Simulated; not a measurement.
**Ti2O: pressure up to the limit of the methods**

The task here is to estimate one member of a computed series from the others.

Method: DFT, PBEsol, PAW with the program's default frozen-core files, scalar-relativistic.

## The structure to begin with

The structure is trigonal, space group P-3m1 (No. 164). Conventional cell: a = 2.919 Å, b = 2.919 Å, c = 4.713 Å, α = 90.00°, β = 90.00°, γ = 120.00°. Ti (site symmetry 3m) has 3 O at 2.14 Å in its first shell of neighbours. O (site symmetry -3m) is surrounded by 6 Ti at 2.14 Å.

Coordinates:

```
CELL_PARAMETERS angstrom
2.91940 0.00000 0.00000
-1.45970 2.52827 0.00000
0.00000 0.00000 4.71300
ATOMIC_POSITIONS crystal
Ti 0.66667 0.33333 0.27874
Ti 0.33333 0.66667 0.72126
O 0.00000 0.00000 0.00000
```

Whether this phase is the stable one at these pressures isn't tested.

Atoms are numbered in the order of the input: Ti1, Ti2, O3.

The first run:

input.yaml

```yaml
crystal:
  lattice:
    - [2.9194, 0.0, 0.0]
    - [-1.4597, 2.5282745638, 0.0]
    - [0.0, 0.0, 4.713]
  atoms:
    - { symbol: Ti, position: [0.6666666667, 0.3333333333, 0.27874] }
    - { symbol: Ti, position: [0.3333333333, 0.6666666667, 0.72126] }
    - { symbol: O, position: [0.0, 0.0, 0.0] }
kpoints:
  mp_grid: { grid: [14, 14, 8] }
scf:
  occupations: { method: fermi_dirac, width: 0.05 }
hamiltonian:
  xc: pbesol
  pseudopotentials: { kind: paw }
output:
  forces: true
  stress: true
relax:
  f_tol: 0.01
  max_steps: 30
  cell: { stress_tol: 0.05, fix: [volume] }
```

Run with:

```console
> dft run input.yaml --threads 1 --pin off --max-ram 3072MiB --backend cpu --events-out ev --progress --plain --runs-dir out
```

Among the steps run: Shape and atoms relaxed at the given volume, PAW; Volume scaled by 1, PAW; Shape and atoms relaxed at 0.75 of the volume, PAW; Volume scaled by 0.75, PAW; Shape and atoms relaxed at 0.5 of the volume, PAW; More of the same log: shape and atoms relaxed at 0.5 of the volume; Volume scaled by 0.5, PAW; Shape and atoms relaxed at 0.45 of the volume, PAW; Volume scaled by 0.45, PAW.

One of the session's tables, all rows but one given; the rest of the session is left out.

| method | volume over the first | volume (Å³/atom) | pressure (GPa) | largest force (eV/Å) |
| --- | --- | --- | --- | --- |
| PAW | 1 | 11.596 | 5.23 | 0.001 |
| PAW | 0.75 | 8.697 | 116.15 | 0.001 |
| PAW | 0.5 | ? | ? | ? |
| PAW | 0.45 | 5.218 | 654.53 | 0.005 |

Estimate the missing values for PAW, 0.5.

The run gave: volume (Å³/atom): 5.798; pressure (GPa): 461.75; largest force (eV/Å): 0.000. In the column «volume (Å³/atom)» it lies between PAW, 0.45 (5.218) and PAW, 0.75 (8.697).

Cost: 8 timed runs behind this (inputs of 3 atoms) took 2.1 to 12 s of wall time each (median 5.9 s), on one thread of AMD EPYC 9R45 (Zen 5). The hosts were shared with other jobs. The program was a development build.
